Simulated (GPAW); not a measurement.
A run of GPAW 26.7.0:

The input run.py:

```python
from ase import Atoms
from ase.eos import EquationOfState
from ase.io import Trajectory
from ase.units import GPa
from ase.parallel import parprint
from gpaw import GPAW, PW, setup_paths

setup_paths.insert(0, '.')

atoms = Atoms(['Sn', 'Sn', 'S', 'S'],
              cell=[[2.074, -5.74, 0.0],
                    [2.074, 5.74, 0.0],
                    [0.0, 0.0, 4.177]],
              scaled_positions=[[0.12, 0.88, 0.75],
                                [0.88, 0.12, 0.25],
                                [0.349, 0.651, 0.75],
                                [0.651, 0.349, 0.25]],
              pbc=True)

traj = Trajectory('eos.traj', 'w')
volumes, energies = [], []
for x in [0.94, 0.96, 0.98, 1.0, 1.02, 1.04, 1.06]:
    a = atoms.copy()
    a.set_cell(atoms.cell * x**(1 / 3), scale_atoms=True)
    calc = GPAW(mode=PW(600),
                xc='PBEsol',
                kpts={'size': (7, 7, 7), 'gamma': True},
                occupations={'name': 'fermi-dirac', 'width': 0.05},
                nbands=33,
                convergence={'density': 1e-05, 'energy': 1e-05},
                maxiter=150,
                txt=f'eos-{x:.2f}.txt')
    a.calc = calc
    energies.append(a.get_potential_energy(force_consistent=True))
    volumes.append(a.get_volume())
    p = -a.get_stress()[:3].mean() / GPa
    calc.write(f'eos-{x:.2f}.gpw')
    traj.write(a)
    parprint(f'{x:.2f} {volumes[-1]:10.4f} A^3 {energies[-1]:14.6f} eV {p:9.3f} GPa', flush=True)

v0, e0, B = EquationOfState(volumes, energies, eos='birchmurnaghan').fit()
parprint(f'V0 = {v0:.4f} A^3, E0 = {e0:.6f} eV, B0 = {B / GPa:.2f} GPa')
```

Potentials or basis: PAW data sets generated in the run's folder for this functional, pw.

The run is started by

```console
$ gpaw-setup -f PBEsol S Sn
$ OMP_NUM_THREADS=1 mpirun -n 4 gpaw python run.py
```

Hardware: 4 MPI ranks on Intel(R) Xeon(R) 6975P-C (Granite Rapids) (shared host).

Task: How long does it take, and how much memory?

Result: It took 3.4 min on 4 MPI ranks on Intel(R) Xeon(R) 6975P-C (Granite Rapids) (shared host), peak memory 0.55 GiB a rank. Counts: scf iterations 70, plane waves 3144, bands 33, k points 100.
